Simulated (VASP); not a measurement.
LaNiAsO: single point with PBE

LaNiAsO:

```
La As Ni O
1.0
     4.17505    0.00000    0.00000
     0.00000    4.17505    0.00000
     0.00000    0.00000    8.04311
La As Ni O
2 2 2 2
Cartesian
  2.0377 -0.0116 1.1553
  0.0042 2.1111 6.8936
  2.1332 -0.0221 5.0634
  0.0034 2.1048 3.0196
  2.0323 2.1234 4.0720
  -0.0223 -0.0350 4.0248
  2.0551 2.0606 -0.0473
  -0.0383 0.0392 -0.0195
```

The cell comes from a database or a generator and needn't be the stable form of this composition.

The cell isn't the ideal one: atoms moved at random, drawn with an rms of 0.05 Å.

```json
{
 "Program": "VASP 6.6.1",
 "Task": "single point",
 "Functional": "PBE",
 "Potentials or basis": "VASP PAW PBE potentials, release 64 (La, As, Ni, O)",
 "Cutoff": "520 eV",
 "k mesh": "7 × 7 × 4",
 "Occupations": "fermi-dirac, width 0.05 eV",
 "Spin": "collinear spin, ferromagnetic start",
 "Starting moments": "[0.0, 0.0, 0.0, 0.0, 1.0, 1.0, 0.0, 0.0] μB",
 "Further INCAR settings": "ALGO = Normal; EDIFF = 1e-07; NBANDS = 46"
}
```

```yaml
Pressure: 2.2 GPa
Largest_force: 1.084 eV/Å
Band_gap_on_the_k_mesh: none (metal or under the smearing width)
Net_moment: 0.00 μB per cell
Valence_electrons_inside_the_program's_atomic_spheres: La 8.56, 8.61; As 2.83; Ni 9.41; O 5.03
```

Forces in eV/Å, atoms in the order of the input:
```
La   0.188  0.129  0.231
La  -0.251 -0.120 -0.659
As  -0.599  0.613  0.663
As  -0.455 -0.531 -0.742
Ni   0.384 -0.478 -0.254
Ni   0.562  0.421  0.049
O    0.098  0.267  0.445
O    0.074 -0.301  0.268
```

Stress tensor (GPa, compression positive):
```
1.78 0.02 0.38
0.02 2.13 1.28
0.38 1.28 2.65
```

Levels at points of the mesh, in eV from the Fermi level:
Spin up:
| k point | band 29 | band 30 | band 31 | band 32 | band 33 | band 34 |
| --- | --- | --- | --- | --- | --- | --- |
| (0.00, 0.00, 0.00) | -1.35 | -1.20 | -1.01 | 1.27 | 1.61 | 1.62 |
| (0.00, 0.00, 0.50) | -1.35 | -1.20 | -0.89 | 1.17 | 1.42 | 1.49 |
Spin down:
```csv
k point,band 28,band 29,band 30,band 31,band 32,band 33,band 34,band 35
"(0.00, 0.00, 0.00)",-1.40,-1.35,-1.20,-1.01,1.27,1.61,1.62,1.73
"(0.00, 0.00, 0.50)",-1.40,-1.35,-1.20,-0.89,1.17,1.42,1.49,1.57
```

It took 21 min on 1 thread of AMD EPYC 9R45 (Zen 5), with other jobs on the host, peak memory 1 GiB.

Caveat: semilocal functionals often make such compounds metallic where correlation or magnetic order opens a gap, which also shifts bond lengths. Spin-orbit coupling is left out, which matters for the levels of La.
